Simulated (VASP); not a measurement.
Set up this calculation in VASP 6.6.1, as the native input.

```yaml
Task: single point
Functional: PBE
Potentials_or_basis: VASP PAW PBE potentials, release 64 (Sr_sv, Nb_sv, O)
Cutoff: 520 eV
k_mesh: 10 × 10 × 10
Occupations: gaussian, width 0.1 eV
Spin: no spin polarisation
Dipole_correction: no
Further_INCAR_settings: ALGO = Normal; EDIFF = 1e-06; NBANDS = 28
```

The structure of SrNbO3 lies in POSCAR:

```
SrNbO3
1.0
    4.0620493128      0.0000000000      0.0000000000
    0.0000000000      4.0620493128      0.0000000000
    0.0000000000      0.0000000000      4.0620493128
Sr Nb O
1 1 3
Direct
    0.5000000000      0.5000000000      0.5000000000
    0.0000000000      0.0000000000      0.0000000000
    0.0000000000      0.5000000000      0.0000000000
    0.0000000000      0.0000000000      0.5000000000
    0.5000000000      0.0000000000      0.0000000000
```

The cell comes from a database or a generator and needn't be the stable form of this composition.

These files were run (other wordings do the same):

INCAR

```
SYSTEM = SrNbO3
ALGO = Normal ; EDIFF = 1E-6
ENCUT = 520 ; GGA = PE
ISIF = 2 ; ISMEAR = 0
LASPH = .True. ; LCHARG = .True.
LELF = .True. ; LREAL = .False.
LVHAR = .True. ; LWAVE = .False.
NBANDS = 28 ; NELM = 100
PREC = Accurate ; SIGMA = 0.1
```

KPOINTS

```
k-points
0
Gamma
  10 10 10
  0 0 0
```

Potentials or basis: VASP PAW PBE potentials, release 64 (Sr_sv, Nb_sv, O).

Launch:

```sh
$ cat potpaw_PBE.64/Sr_sv/POTCAR potpaw_PBE.64/Nb_sv/POTCAR potpaw_PBE.64/O/POTCAR > POTCAR
$ mpirun -np 1 vasp_std > vasp.out
```

It gave:

```
Pressure               : -0.1 GPa
Band gap on the k mesh : none (metal or under the smearing width)
```

Caveat: an odd number of electrons without spin polarisation forces a metal; a magnetic or distorted state may lie lower.

Run time: 39 s on 1 thread of Intel(R) Xeon(R) 6975P-C (Granite Rapids), on a shared host, peak memory 0.24 GiB.
